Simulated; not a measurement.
Stress against strain in MoS2

```xyz
6
Lattice="3.1610 0.0000 0.0000 -1.5805 2.7375 0.0000 0.0000 0.0000 12.2950" Properties=species:S:1:pos:R:3 pbc="T T T"
Mo    0.0000    1.8250    3.0737
Mo    1.5805    0.9125    9.2212
S     0.0000    1.8250    7.7151
S     1.5805    0.9125    1.5676
S     0.0000    1.8250   10.7274
S     1.5805    0.9125    4.5799
```

Atom numbers follow the list: Mo1, Mo2, S3, S4, S5, S6.

The cell comes from COD entry 9007660, which wasn't checked; take it as a given geometry.

Method: DFT, PBE, all-electron LAPW, scalar-relativistic.

The runs use a Γ-centred 10×10×3 k mesh, Fermi–Dirac smearing of 0.03 eV, basis error target 1 meV/atom, no spin polarisation.

The strain is applied along the Cartesian axes of the cell as listed (γ is the engineering shear, twice εxy = εyz = εzx). Fractional coordinates are held (clamped ions).

σ is the change of stress from the unstrained cell, whose pressure is 8.91 GPa (positive in compression); in σ tension is positive, so slopes are stress–strain coefficients at that pressure.

Only quantities that a quadratic follows smoothly over the whole series are listed; rougher ones are left out.

```tsv
γ	σxy (GPa)	σyz (GPa)
-0.0300	-2.80	-4.75
-0.0200	-1.84	-3.14
-0.0100	-0.91	-1.56
0.0000	0.00	0.00
0.0100	0.89	1.53
0.0300	2.59	4.51
```

Q: Fit the series and read off the stiffness at zero strain.

A: Least-squares fits y = p0 + p1 x + p2 x² to the rows give σxy (GPa): p1 = 89.8, p2 = -120; σyz (GPa): p1 = 154, p2 = -130.

Q: One run, at γ = 0.0200, is withheld. Predict its row.

A: The fits give 1.75, 3.03; the run gave 1.75, 3.03.

Time and hardware: 7 timed runs behind this (inputs of 6 atoms) needed 43 s to 3.3 min of wall time each (median 3.1 min), on 2 threads of various Arm Neoverse and Intel Xeon processors. Launch command: `dft run input.yaml --threads 2 --pin off --max-ram 6144MiB --backend cpu --events-out ev --progress --plain --runs-dir out`. The hosts were shared with other jobs. The program was a development build.
